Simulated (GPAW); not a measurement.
Runs of GPAW 26.7.0 on CoO. Symmetry: Fm-3m, No. 225, cubic system. Conventional cell: a = 4.263 Å, b = 4.263 Å, c = 4.263 Å, α = 90.00°, β = 90.00°, γ = 90.00°. Co (site symmetry m-3m) is surrounded by 6 O at 2.13 Å. O (site symmetry m-3m) has 6 Co at 2.13 Å as nearest neighbours. 

```tsv
cell	target pressure	gap on the mesh (eV)	pressure (GPa)	moment (μB)
relaxed to 20 GPa	20 GPa	none	20.0	1.74
relaxed to 30 GPa	30 GPa	none	30.0	1.72
relaxed to 10 GPa	10 GPa	none	9.8	1.78
relaxed to 5 GPa	5 GPa	none	4.9	(a)
relaxed to 2 GPa	2 GPa	none	2.1	(b)
```

Alike in all rows: task relaxation of cell and atoms; level LDA; potentials or basis the program's PAW data sets (release 1.2.1) made for this functional, pw; spin collinear, ferromagnetic start; k mesh 8 × 8 × 8; cutoff (eV) 800; smearing fermi-dirac 0.05 eV.

**Question.** Estimate the missing entries.

**Answer.** (a) 1.86; (b) 1.94.

Caveats: each step starts from the last one's moments, so a moment once lost doesn't come back; the real-space grid changes only in steps as the cell moves; a cell with one magnetic atom can't hold antiferromagnetic order, which such compounds often take; semilocal functionals often make such compounds metallic where correlation or magnetic order opens a gap, which also shifts bond lengths.

A gap of «none» marks a metal or a gap under the smearing width.

Cost: 5 timed runs behind this (LDA cell relaxation; inputs of 2 atoms) took 98 s to 1.7 min of wall time each (median 99 s), on one thread of Arm Neoverse V1. The hosts were shared with other jobs, which can slow a run.
